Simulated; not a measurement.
**TiSe: the relaxed cell by functional**

The starting cell is an entry of the Crystallography Open Database (1963):

```
Ti Se
1.0
     3.55900    0.00000    0.00000
    -1.77950    3.08218    0.00000
     0.00000    0.00000    6.22000
Ti Se
2 2
Direct
  0.00000 0.00000 0.00000
  0.00000 0.00000 0.50000
  0.33333 0.66667 0.25000
  0.66667 0.33333 0.75000
```

Atoms and cell were relaxed at zero pressure with plane-wave PAW DFT (one set of PAW datasets, made under PBE, for all functionals; 420 eV, r2SCAN 500 eV; 10×10×5 Γ-centred mesh, fermi-dirac occupations of width 0.100 eV; no spin polarisation, no spin-orbit coupling, no dispersion correction), keeping the symmetry (P6_3/mmc, No. 194).

Which functional gives the smallest cell, and how wide is the spread?

The relaxed conventional cells:

| functional | a (Å) | c (Å) | volume (Å³/atom) | formation energy (eV/atom) |
| --- | --- | --- | --- | --- |
| LDA | 3.337 | 6.669 | 16.08 | -1.258 |
| PBEsol | 3.364 | 6.737 | 16.51 | -1.206 |
| PBE | 3.427 | 6.797 | 17.28 | -1.095 |
| r2SCAN | 3.437 | 6.723 | 17.19 | -1.226 |
| the entry | 3.559 | 6.220 | 17.06 | – |

LDA gives the smallest volume and PBE the largest, 7.5 % more, the usual order, since LDA overbinds and PBE's gradient terms loosen the lattice. Against the entry's volume: LDA -5.7 %, PBEsol -3.2 %, PBE +1.3 %, r2SCAN +0.8 %. No verdict is drawn from this: the entry is old or was flagged in a check, so the entry may be off as well as the functionals. The formation energies span 0.16 eV an atom, lowest under LDA.

Caveats: each relaxation keeps the start's symmetry, so a distorted cell may lie lower; computed cells are at 0 K with fixed nuclei, while the entry holds thermal expansion, often some tenths of a per cent in volume and more in soft crystals; the relaxed cell lies far from the entry, by an error of the functional or of the entry; formation energies are at zero smearing against the elements' usual phases under the same functional, gases as free molecules, uncorrected.

Timing: 5 timed runs behind this (inputs of 4 atoms) took 19 to 42 s of wall time each (median 22 s), on 2 threads of Arm Neoverse V1. Launch command: `dft run input.yaml --threads 2 --pin off --max-ram 5632MiB --backend cpu --events-out ev --progress --plain --runs-dir out`. The hosts were shared, and the program was a development build.
